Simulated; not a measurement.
Runs of the program on ZnS (Wurtzite-2H). Symmetry: P6_3mc, No. 186, hexagonal system. The conventional cell has a = 3.811 Å, b = 3.811 Å, c = 6.234 Å, α = 90.00°, β = 90.00°, γ = 120.00°. Around Zn (site symmetry 3m) lie 4 S at 2.31 to 2.40 Å. S (site symmetry 3m) has 4 Zn at 2.31 to 2.40 Å as nearest neighbours.

```csv
level,cutoff (eV),gap on the mesh (eV),pressure (GPa),largest force (eV/Å)
r2SCAN,264,2.83,0.2,0.32
PBE,264,2.25,2.3,0.32
LDA,265,1.99,(a),0.30
PBEsol,264,2.11,(c),(b)
```

Alike in all rows: task band structure; potentials or basis all-electron LAPW, scalar-relativistic; no spin polarisation; cell as given; k mesh 8 × 8 × 5; smearing fermi-dirac 0.05 eV; basis error allowed 0.002 eV/atom.

Fill in the values left out.

(a) -3.9; (b) 0.31; (c) -1.3.

Timing: 4 timed runs behind this (inputs of 4 atoms) took 31 to 35 s of wall time each, on 2 threads of Arm Neoverse V1. The hosts were shared, so the times are rough. The program was a development build.
